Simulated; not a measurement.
# NbN: stiffness from a series of strains

```xyz
4
Lattice="2.9670 0.0000 0.0000 -1.4835 2.5695 0.0000 0.0000 0.0000 5.5380" Properties=species:S:1:pos:R:3 pbc="T T T"
Nb    0.0000    1.7130    1.3845
Nb    1.4835    0.8565    4.1535
N     0.0000    0.0000    0.0000
N     0.0000    0.0000    2.7690
```

Atom numbers follow the list: Nb1, Nb2, N3, N4.

The geometry is COD entry 1539168, unchecked; take it as a test cell.

Computed with an electronic-structure code, DFT, PBEsol, all-electron LAPW, scalar-relativistic.

The runs use a Γ-centred 14×14×7 k mesh, Fermi–Dirac smearing of 0.05 eV, basis error target 0.5 meV/atom, no spin polarisation.

The strain is applied along the Cartesian axes of the cell as listed (the other components stay zero). Fractional coordinates are held (clamped ions).

σ is the change of stress from the unstrained cell, whose pressure is -3.73 GPa (positive in compression); in σ tension is positive, so slopes are stress–strain coefficients at that pressure. In a metal the k mesh adds noise.

Only quantities that a quadratic follows smoothly over the whole series are listed; rougher ones are left out.

| εzz | σzz (GPa) | σxx (GPa) |
| --- | --- | --- |
| -0.0300 | -20.53 | -5.74 |
| -0.0100 | -6.55 | -1.74 |
| 0.0000 | 0.00 | 0.00 |
| 0.0100 | 6.26 | 1.59 |
| 0.0200 | 12.24 | 3.04 |
| 0.0300 | 17.92 | 4.37 |

Q: Fit the series and read off the stiffness at zero strain.

A: Least-squares fits y = p0 + p1 x + p2 x² to the rows give σzz (GPa): p1 = 641, p2 = -1500; σxx (GPa): p1 = 168, p2 = -760. So C33 = 641 GPa and C13 = 168 GPa, for these axes.

Q: One run, at εzz = -0.0200, is withheld. Predict its row.

A: The fits give -13.40, -3.67; the run gave -13.40, -3.65.

Timing: 7 timed runs behind this (inputs of 4 atoms) needed 35 to 99 s of wall time each (median 87 s), on one thread of AMD EPYC 9R45 (Zen 5) or Arm Neoverse V1. Launch command: `dft run input.yaml --threads 1 --pin off --max-ram 6144MiB --backend cpu --events-out ev --progress --plain --runs-dir out`. The hosts were shared, so the times are rough. The program was a development build.
